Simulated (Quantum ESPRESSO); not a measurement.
Ti4Ag3, 7 atoms in the cell. The cell holds a slab with vacuum, 7 atoms: a = 2.902 Å, b = 2.902 Å, c = 27.231 Å, α = 90.00°, β = 90.00°, γ = 90.00°. 

- Program: Quantum ESPRESSO 7.5
- Task: work function
- Functional: PBE
- Potentials or basis: PseudoDojo 0.4.1 SR PBE standard
- Cutoff: 1143 eV
- Density cutoff: 4572 eV
- k mesh: 9 × 9 × 1
- Occupations: fermi-dirac, width 0.05 eV
- Spin: no spin polarisation
- Boundary across the vacuum: none
- Mixing mode: local-TF
- Mixing beta: 0.3
- Most SCF iterations: 150
- SCF threshold: 7e-09 Ry

Potentials or basis: PseudoDojo 0.4.1 SR PBE standard.

The run is started by

```bash
$ OMP_NUM_THREADS=1 pw.x -in pw.in > pw.out
$ OMP_NUM_THREADS=1 pp.x -in pp_density.in > pp_density.out
$ OMP_NUM_THREADS=1 pp.x -in pp_potential.in > pp_potential.out
$ OMP_NUM_THREADS=1 pp.x -in pp_elf.in > pp_elf.out
```

Hardware: 1 thread of Arm Neoverse V1, on a shared host.

**Question.** Estimate the wall time of this run.

**Answer.** Wall time 11 min on 1 thread of Arm Neoverse V1, on a shared host, peak memory 0.58 GiB. Counts: scf iterations 21, k pools 1, bands 67, k points 15, g dense 160685.
